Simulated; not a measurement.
A crystal relaxed with r2SCAN+rVV10 has space group I4/mcm (No. 140) and a = 8.022 Å, c = 7.028 Å.

```json
{"atom": "Xx", "site": "4a", "x": "0.0000", "y": "0.0000", "z": "0.7500"}
{"atom": "Xx", "site": "4b", "x": "0.0000", "y": "0.5000", "z": "0.2500"}
{"atom": "Se", "site": "8h", "x": "0.6802", "y": "0.1802", "z": "0.0000"}
```

With r2SCAN the valence top lies at M and the conduction bottom at X–P (0.50 of the way from X), 0.16 eV higher; the smallest vertical gap, at Z, is 0.84 eV. The HSE06 gap is indirect, 0.48 eV (M to X–P (0.50 of the way from X)), below the direct gap of 1.07 eV at Z. Meshes: r2SCAN 6×6×6, HSE06 4×4×4.

Problem. Which element is Xx?
A. Al
B. Ga
C. B
D. Tl

Solution. D. Xx is Tl: an 8-atom cell of TlSe (I4/mcm) from a materials database. Tl is surrounded by 8 Se at 3.43 Å and 2 Tl at 3.51 Å; Tl is surrounded by 4 Se at 2.70 Å and 2 Tl at 3.51 Å; Se is surrounded by 6 Tl at 2.70–3.43 Å.

The values are computed, spin-unpolarised, and not measurements.

Spin-orbit coupling is left out; in compounds of Pb, Bi, Tl or Hg it can lower a gap by up to about 1 eV, split its edges or invert the bands.

Where an edge lies off the special points, it is a point of the mesh or the k point where a search put PBE's edge or least direct gap, reused for the other functionals, whose own edges may lie a little apart.

The meshes of the hybrids are coarse, so their gaps aren't converged to the digits shown.

Run times: 7 timed runs behind this (inputs of 8 atoms) took 10 s to 2.6 min of wall time each (median 23 s), on 2 threads of AMD EPYC 7R13 (Zen 3), plus one NVIDIA H100 GPU for 2 of the runs. Of these: PBE band structure, 20 s on 2 threads; HSE06 single point, 2.6 min on one NVIDIA H100 GPU, with 2 threads. Each time covers all that its run computed. The hosts were shared with other jobs. The program was a development build.
